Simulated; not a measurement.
# NaScO2: one crystal by all-electron and frozen-core methods, part 2 of 2

The same cell of NaScO2 is computed with LAPW, all electrons, PAW with frozen cores and datasets made for this crystal, to set the results side by side.

DFT PBE; a database cell (COD). «Crystal datasets» are all-electron PAW datasets made for this crystal.

## (3) PAW with frozen cores

Contents of input.yaml:

```yaml
crystal:
  lattice:
    - [1.5830007733, 0.9139459226, 5.42333]
    - [-1.5830007733, 0.9139459226, 5.42333]
    - [0.0, -1.8278918452, 5.42333]
  atoms:
    - { symbol: Na, position: [0.5, 0.5, 0.5] }
    - { symbol: Sc, position: [0.0, 0.0, 0.0] }
    - { symbol: O, position: [0.262, 0.262, 0.262] }
    - { symbol: O, position: [0.738, 0.738, 0.738] }
kpoints:
  mp_grid: { grid: [9, 9, 9] }
  band_path:
    path:
      - [0.0, 0.0, 0.0]
      - [0.5, 0.5, 0.5]
      - [0.8144004099, 0.1855995901, 0.5]
      - [0.5, -0.1855995901, 0.1855995901]
      - [0.5, 0.0, 0.0]
      - [0.0, 0.0, 0.0]
      - [0.342799795, -0.342799795, 0.0]
      - [0.657200205, 0.0, 0.342799795]
      - [0.5, 0.0, 0.5]
    npoints: 8
scf:
  occupations: { method: fermi_dirac, width: 0.01 }
hamiltonian:
  xc: pbe
  pseudopotentials: { kind: paw }
output:
  forces: true
  stress: true
  eigenvalues: true
  efg: { contact_densities: true }
  populations: true
  bader: true
  dos: { projected: true, de: 0.2, e_range: [-14, 8] }
```

The log of the run:

```text
basis.fft_grid_basis auto: the FFT boxes are laid along the combinations [[1, 0, -1], [0, 1, -1], [0, 0, 1]] of the cell's own vectors, 3.166, 3.166 and 5.723 Å long. The dense box has 24×24×40 points. Along the cell's own vectors, as sized, it would have 40×40×40, 2.78 times as many. Of the 12 symmetry operations that the crystal satisfies within crystal.symmetry.tolerance (time reversal apart; of a slab, those that keep its plane) the dense box along the cell's own vectors carries 12, and the one as laid loses 8 of those. basis.fft_grid_basis: typed keeps the cell's own vectors: state it where this run's energies or levels are differenced outside the engine with another run's, or held beside a run that keeps those vectors.
Engine: dft
Pseudopotentials: kind: paw
Pseudopotential: Na, paw, valence charge 9, recommended cutoff 420 eV (normal)
Pseudopotential: Sc, paw, valence charge 11, recommended cutoff 420 eV (normal)
Pseudopotential: O, paw, valence charge 6, recommended cutoff 420 eV (normal)
Functional definition: PBE
  parameter kappa = 0.804
  parameter beta = 0.06672455060314922
  exchange = pbe_x(kappa = kappa, mu = beta*pi^2/3)
  correlation = pbe_c(beta = beta)
Crystal: 4 atoms, lattice volume = 47.078 Å³
Basis set: ecut = 420 eV, 907 PW (Γ), FFT grids on a1−a3, a2−a3, a3, exchange–correlation on 48×48×80 points (8 copies of the dense FFT grid, shifted against one another)
Bands: 20, of which v1, the nominal top of the filled ones, is band 16 counted from 1 (15 counted from 0)
Symmetry: 12 space group operations
Space group: R-3m (ITA 166), of the structure as read, at distance tolerance 3.6e-5 Å
k-points: 85 of 729
Non-local potential: Na, projectors of the file, l = 0: 3, l = 1: 2, l = 2: 1
Non-local potential: Sc, projectors of the file, l = 0: 3, l = 1: 2, l = 2: 3, l = 3: 1
Non-local potential: O, projectors of the file, l = 0: 2, l = 1: 2, l = 2: 1
PAW form: soft (Blöchl's): semilocal exchange-correlation on the pseudo side does not see the compensation charge
PAW one-centre angular grid: Na, 110 points (default); XC on 64 Gauss nodes
PAW one-centre angular grid: Sc, 590 points (default); XC on 64 Gauss nodes
PAW one-centre angular grid: O, 110 points (default); XC on 64 Gauss nodes
Initial density: superposition of atomic densities (neutral atoms: chi_scale 0, normalization atom), corrected by the library's trained network
Initial wavefunctions: pseudopotential atomic-orbital guess
Functional: x = pbe(κ = 0.804, μ = 0.2195149727645171), c = pbe(β = 0.06672455060314922)
SCF iter   1: F=—  HF=-4763.479022 eV  |F-HF|=—  |Δ(HF+E_count)|=         —  Δρ=7.95e-4  dr2=1.02e-4  ethr=1.77e-3  ⟨swp⟩=5.4  Hψ=6901  notcnv=0
preconditioner: auto → none  [insulator: Δε(μ)=3.812 eV  Ē_g=18.599 eV  σ=0.010 eV  W_gap=1.00  n_scr=16 (ndim 8)  ℏωp=28.6 eV  f_vac=0.032  D(μ)=0.00/eV (n_scr^D=0)  ε∞_Penn≈3.4]
SCF iter   2: F=—  HF=-4763.479499 eV  |F-HF|=—  |Δ(HF+E_count)|=   4.77e-4  Δρ=4.62e-4  dr2=5.25e-5  ethr=3.18e-7  ⟨swp⟩=2.7  Hψ=4231  notcnv=0
SCF iter   3: F=—  HF=-4763.479569 eV  |F-HF|=—  |Δ(HF+E_count)|=   6.97e-5  Δρ=2.90e-4  dr2=2.34e-5  ethr=1.64e-7  ⟨swp⟩=2.0  Hψ=2509  notcnv=0
SCF iter   4: F=—  HF=-4763.479600 eV  |F-HF|=—  |Δ(HF+E_count)|=   3.11e-5  Δρ=7.30e-5  dr2=5.86e-7  ethr=7.31e-8  ⟨swp⟩=2.0  Hψ=2201  notcnv=0
iter 5 did not close the SCF: its close was put off for the readings that it lacked (scf_convergence_deferred on its scf_iter line)
SCF iter   5: F=-4763.479605 eV  HF=-4763.479605 eV  |F-HF|=1.53e-7  |Δ(HF+E_count)|=   5.30e-6  Δρ=1.46e-5  dr2=2.62e-8  ethr=1.83e-9  ⟨swp⟩=2.0  Hψ=2373  notcnv=0
SCF iter   6: F=-4763.479605 eV  HF=-4763.479605 eV  |F-HF|=1.02e-8  |Δ(HF+E_count)|=   1.53e-7  Δρ=4.52e-6  dr2=3.12e-9  ethr=8.20e-11  ⟨swp⟩=2.0  Hψ=5582  notcnv=0
SCF 1 converged in 6 iterations: F = -4763.479605 eV  dr2 = 3.12e-9
NSCF: frozen V_eff on 65 k-points
SCF converged after 6 iterations
Free energy (F): -4763.479605 eV
Harris-Foulkes:  -4763.479605 eV  (|F-HF|=1.02e-8)
Internal energy: -4763.479605 eV  (E = F + TS)
E sigma→0 (E₀):  -4763.479605 eV
Fermi energy:    8.938678 eV
--- Per-component energies (eV) ---
  E_band       = -328.097560
  E_kinetic    = 736.238837
  E_local      = -2450.499679  (includes V_loc(G=0)·N_el)
  E_nonlocal   = 289.629372
  E_hartree    = 846.774467
  E_xc         = -294.748996
  E_vxc        = -372.657732  (∫ρ·V_xc dr)
  E_paw        = -1533.013668  (= ΣΔE_a)
  E_vpaw       = -224.363054  (= ΣTr[D̂ρ^β])
  E_aug_tail   = 0.004998  (compensation charges beyond the density's cutoff)
  E_ewald      = -2357.864938
  E_smearing   = -0.000000  (= −TS)
  E_closure    = 0.000000  (closes the sum)
  Σ components = -4763.479605   (vs F -4763.479605, Δ=0.00e0)
--- Forces (eV/Å), atoms counted from 1 ---
  atom   1  Na    -0.00000000     0.00000000    -0.00000000
  atom   2  Sc     0.00000000     0.00000000    -0.00000000
  atom   3  O     -0.00000000     0.00000000     0.82911206
  atom   4  O      0.00000000    -0.00000000    -0.82911206
  max |Σ_I F_I| component: 1.11e-16 eV/Å
--- Stress (GPa, compression-positive) ---
       -0.138726       0.000000       0.000000
        0.000000      -0.138726       0.000000
        0.000000       0.000000      -1.767849
  P = ⅓ Tr σ = -0.6818 GPa (-6.818 kbar)
--- PAW observables at the nuclei: V_zz in 10²¹ V/m², potentials from the cell's mean, atoms counted from 1 ---
  atom   1  Na V_zz =    -0.686999   η = 0.0000   by run symmetry: allowed
            electrostatic potential = -981.202665 V   contact ρ = 5904.739002 e/Å³
  atom   2  Sc V_zz =    +1.659147   η = 0.0000   by run symmetry: allowed
            electrostatic potential = -2368.420337 V   contact ρ = 48558.190351 e/Å³
  atom   3  O  V_zz =    +0.200866   η = 0.0000   by run symmetry: allowed
            electrostatic potential = -623.389210 V   contact ρ = 2156.709437 e/Å³
  atom   4  O  V_zz =    +0.200866   η = 0.0000   by run symmetry: allowed
            electrostatic potential = -623.389210 V   contact ρ = 2156.709437 e/Å³
--- Band table (eV; the first three rows and the last of 85) ---
  k-point 0: bands = ["-41.9151", "-40.1636", "-18.9433", "-18.5571", "-18.5571", "-13.8824", "-13.7855", "-13.7855", "-9.1987", "-8.1025", "3.6971", "5.2786", "5.2786", "6.8002", "7.0365", "7.0365", "11.9102", "11.9102", "12.2947", "12.4287"]
  k-point 1: bands = ["-41.9136", "-40.1557", "-18.9231", "-18.6309", "-18.5701", "-13.8765", "-13.8073", "-13.7895", "-9.0787", "-8.1520", "3.8786", "5.1111", "5.3323", "6.5389", "6.8818", "6.9065", "11.8216", "12.0927", "12.4516", "12.7851"]
  k-point 2: bands = ["-41.9099", "-40.1356", "-18.8758", "-18.8073", "-18.6029", "-13.8652", "-13.8566", "-13.7995", "-8.7964", "-8.2573", "4.2964", "4.9077", "5.4443", "5.5492", "6.6407", "6.8522", "11.5816", "12.5141", "12.6105", "13.3888"]
  k-point 84: bands = ["-41.9135", "-40.1558", "-18.9209", "-18.6311", "-18.5701", "-13.8931", "-13.8063", "-13.7895", "-8.9082", "-8.3227", "4.5868", "4.7985", "5.3797", "6.1639", "6.5536", "6.8341", "11.7995", "12.1061", "12.3417", "13.5350"]
--- Löwdin populations: 4 sites ---
  site symbol       q [e]
     0     Na      8.2571
     1     Sc      9.8778
     2      O      6.8730
     3      O      6.8730
  spilling = 0.003724 (of n_electrons = 32.000000)
--- Bader charges: 4 sites ---
  site symbol  charge [e]  shift [e]
     0     Na      0.8470     0.0006
     1     Sc      1.9724     0.0003
     2      O     -1.4097     0.0002
     3      O     -1.4097     0.0002
  estimated error of the sums over rays = 4.4e-4 e
```

It took 31 s on 1 thread, shared host.

Result: pressure -0.68 GPa; gap 3.78 eV, indirect from Γ to F; largest force 0.829 eV/Å; Vzz Na1 -0.69 (η = 0.00), Sc2 1.66 (η = 0.00), O3 0.20 (η = 0.00) (10²¹ V/m²).

| atom | Bader charge (e) | basin volume (Å³) |
| --- | --- | --- |
| Na1 | +0.85 | 7.88 |
| Sc2 | +1.97 | 8.77 |
| O3 | -1.41 | 15.22 |

## (4) Datasets made for this crystal

input.yaml: that of step 3 with these lines changed.

```diff
@@ -28,3 +28,3 @@
   xc: pbe
-  pseudopotentials: { kind: paw }
+  pseudopotentials: { kind: all_electron, datasets: crystal }
 output:
@@ -34,4 +34 @@
   efg: { contact_densities: true }
-  populations: true
-  bader: true
-  dos: { projected: true, de: 0.2, e_range: [-14, 8] }
```

The log of the run (excerpt; [...] marks lines left out):

```text
[...]
[... 1 set-up line as earlier in the session ...]
Pseudopotential: Na, paw, valence charge 9, recommended cutoff 360 eV (normal), Koelling and Harmon's equation, gaussian nucleus
Pseudopotential: Sc, paw, valence charge 11, recommended cutoff 360 eV (normal), Koelling and Harmon's equation, gaussian nucleus
Pseudopotential: O, paw, valence charge 6, recommended cutoff 360 eV (normal), Koelling and Harmon's equation, gaussian nucleus
[... 1 set-up line as earlier in the session ...]
[...]
Crystal: 4 atoms, lattice volume = 47.078 Å³
Basis set: ecut = 360 eV, 713 PW (Γ), FFT grids on a1−a3, a2−a3, a3, exchange–correlation on 40×40×72 points (8 copies of the dense FFT grid, shifted against one another)
Bands: 20, of which v1, the nominal top of the filled ones, is band 16 counted from 1 (15 counted from 0)
[... 1 set-up line as earlier in the session ...]
[...]
  P = ⅓ Tr σ = -0.6434 GPa (-6.434 kbar)
--- PAW observables at the nuclei: V_zz in 10²¹ V/m², potentials from the cell's mean, atoms counted from 1 ---
  atom   1  Na V_zz =    -0.706727   η = 0.0000   by run symmetry: allowed
            electrostatic potential = -981.129492 V   contact ρ = 5907.571744 e/Å³
  atom   2  Sc V_zz =    +1.715679   η = 0.0000   by run symmetry: allowed
            electrostatic potential = -2368.292102 V   contact ρ = 48603.960988 e/Å³
  atom   3  O  V_zz =    +0.194100   η = 0.0000   by run symmetry: allowed
            electrostatic potential = -623.439771 V   contact ρ = 2157.231100 e/Å³
  atom   4  O  V_zz =    +0.194100   η = 0.0000   by run symmetry: allowed
            electrostatic potential = -623.439771 V   contact ρ = 2157.231100 e/Å³
--- Band table (eV; the first three rows and the last of 85) ---
  k-point 0: bands = ["-41.8509", "-40.0940", "-18.8727", "-18.4862", "-18.4862", "-13.8203", "-13.7225", "-13.7225", "-9.1228", "-8.0282", "3.7709", "5.3521", "5.3521", "6.8727", "7.1089", "7.1089", "11.9819", "11.9819"]
[...]
```

Wall time 24 s (1 thread, shared host).

In short: pressure -0.64 GPa; gap 3.77 eV, indirect from Γ to F; largest force 0.828 eV/Å; Vzz Na1 -0.71 (η = 0.00), Sc2 1.72 (η = 0.00), O3 0.19 (η = 0.00) (10²¹ V/m²).

| atom | contact density (e/Å³) |
| --- | --- |
| Na1 | 5907.572 |
| Sc2 | 48603.96 |
| O3 | 2157.231 |

## (5) The methods compared

Highest filled and lowest empty level at the labelled points (eV from each run's valence-band top):

| point | LAPW top | LAPW bottom | PAW top | PAW bottom | crystal datasets top | crystal datasets bottom |
| --- | --- | --- | --- | --- | --- | --- |
| Γ | 0.00 | 4.87 | 0.00 | 4.87 | 0.00 | 4.87 |
| T | -0.08 | 4.89 | -0.08 | 4.89 | -0.08 | 4.89 |
| H2 | -0.88 | 5.03 | -0.88 | 5.03 | -0.88 | 5.03 |
| H0 | -0.88 | 5.03 | -0.88 | 5.03 | -0.88 | 5.03 |
| L | -0.63 | 4.08 | -0.63 | 4.08 | -0.63 | 4.08 |
| Γ | 0.00 | 4.87 | 0.00 | 4.87 | 0.00 | 4.87 |
| S0 | -0.91 | 5.06 | -0.91 | 5.06 | -0.91 | 5.06 |
| S2 | -0.91 | 5.06 | -0.91 | 5.06 | -0.91 | 5.06 |
| F | -0.66 | 3.77 | -0.66 | 3.78 | -0.66 | 3.77 |

| method | pressure (GPa) | gap (eV) | largest force (eV/Å) | Vzz Na1 (10²¹ V/m²) | Vzz Sc2 (10²¹ V/m²) | Vzz O3 (10²¹ V/m²) | SCF cycles, all passes |
| --- | --- | --- | --- | --- | --- | --- | --- |
| LAPW | -0.65 | 3.77 | 0.828 | – | – | – | 8 |
| PAW | -0.68 | 3.78 | 0.829 | -0.69 | 1.66 | 0.20 | 6 |
| crystal datasets | -0.64 | 3.77 | 0.828 | -0.71 | 1.72 | 0.19 | 11 |

## (6) What came out

What follows sums up all 2 parts.

```
           quantity                                               value
           pressure   LAPW -0.65, PAW -0.68, crystal datasets -0.64 GPa
         gap (LAPW)                       3.77 eV, indirect from Γ to F
      largest force  LAPW 0.828, PAW 0.829, crystal datasets 0.828 eV/Å
Bader charges (PAW)                    Na1 +0.85, Sc2 +1.97, O3 -1.41 e
```

What this shows: The pressure of -0.6 GPa pushes the cell to shrink, with the atoms held in place. A gap opens: 3.77 eV, indirect from Γ to F. It is the Kohn-Sham gap of a semilocal functional, which mostly lies below the gap found in experiment. O 2p states make 95 % of the projected weight in the top eV of the valence band. The projection holds only the free atom's occupied shells (Na 3s, Sc 4s, Sc 3d, O 2s, O 2p in this range). The field gradient at Sc2, the largest by crystal datasets, is 1.66 by PAW and 1.72 by crystal datasets (10²¹ V/m²), within 5 %. PAW lies -0.04 GPa from LAPW in pressure and less than 0.01 eV in the gap. The forces differ by at most 1 meV/Å in a component, on a largest force of 0.828 eV/Å.
